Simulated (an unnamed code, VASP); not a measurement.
**HfH3 in VASP and in the unnamed code**

```xyz
4
Lattice="-1.5174 1.5127 3.0645 1.5001 -1.5230 3.0610 1.5468 1.5525 -3.0697" Properties=species:S:1:pos:R:3 pbc="T T T"
Hf   -0.0168   -0.0113    0.0074
H     0.0258    1.4702    1.5428
H     1.4916   -0.0155    1.4078
H    -0.0278   -0.0513    3.1766
```

Change from the starting cell: kmesh displaced: [2, 2, 4] Gamma-centred.

Alike in both runs: task single point; functional PBEsol; k mesh 2 × 2 × 4; occupations gaussian, width 0.1 eV; no spin polarisation.

|  | VASP | unnamed code |
| --- | --- | --- |
| version | VASP 6.6.1 | unnamed code |
| potentials or method | VASP PAW PBE potentials, release 64 (Hf_pv, H) | scalar-relativistic, plane waves, PAW |
| plane-wave cutoff (eV) | 520 | 420 |
| valence electrons in the cell | 13 | 29 |

The unnamed code gave:

```
gap on the k mesh at the Fermi level (eV)       : none
pressure (GPa)                                  : 1.4
largest component of the traceless stress (GPa) : 6.58
rms of the force components (eV/Å)              : 0.254
```

**Question.** Which values does VASP return?

**Answer.** gap on the k mesh at the Fermi level (eV): none; pressure (GPa): 0.0; largest component of the traceless stress (GPa): 6.85; rms of the force components (eV/Å): 0.252.

Atom by atom the forces differ by 0.009 eV/Å (rms over components). A gap of «none» marks a metal or a gap that the smearing closes. The functional is the same, so the differences come from potentials, cutoffs and numerics. The two sets of potentials don't hold the same shells in valence.

Caveats: the k mesh is coarse (spacing up to 1.15 Å⁻¹), so the values aren't converged; the PAW data sets were made with another functional, which shifts forces and pressure a little (VASP). Spin-orbit coupling is left out, which matters for the levels of Hf.
